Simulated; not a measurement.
**MoIr (Pmma): electronic heat capacity and spin susceptibility from the density of states**

The calculation used DFT PBE, scalar-relativistic, plane waves, PAW.

Settings: cutoff 420 eV, Γ-centred mesh 10×16×10 on the computed 4-atom cell, Gaussian smearing of 0.10 eV; no spin polarisation.

Relaxed cell: Pmma, a = 4.456 Å, b = 2.773 Å, c = 4.843 Å, α = 90.00°, β = 90.00°, γ = 90.00°, 4 atoms in the primitive cell. Whether it is the stable form of this composition wasn't checked.

The density of states at the Fermi level is 2.781 states/eV in the cell of 4 atoms (2 formula units; both spins, tetrahedra on a 15×24×15 mesh).

Question: What Sommerfeld coefficient and Pauli susceptibility does this give?

Answer: Per formula unit N(E_F) = 1.390 states/eV. γ = (π²/3) k_B² N(E_F) N_A = 2.357 mJ/(mol K²) per state/eV, so γ = 3.3 mJ/(mol K²), a mole of formula units. χ_P = μ_B² N(E_F) N_A = 3.23×10⁻⁵ emu/mol per state/eV gives 4.5×10⁻⁵ emu/mol. This is the bare band result: a measured γ of the same phase is as a rule larger by a factor 1 + λ from phonons and spin fluctuations, the spin part of χ is larger by the Stoner factor, and a measured χ also holds orbital and core terms. N(E_F) at one energy is sensitive to the mesh where the density of states has sharp peaks.

Spin-orbit coupling is left out, which matters for the bands of heavy elements.

Timing: a run of the PBE single point behind this (4 atoms in its input) took 5.8 min of wall time on one thread of Intel Xeon at 2.5 GHz (Skylake/Cascade Lake), with a peak memory of 1.3 GiB. Launch command: `dft run input.yaml --threads 1 --pin off --max-ram 2560MiB --backend cpu --events-out ev --progress --plain --runs-dir out`. The host was shared, so the time is rough. The program was a development build.
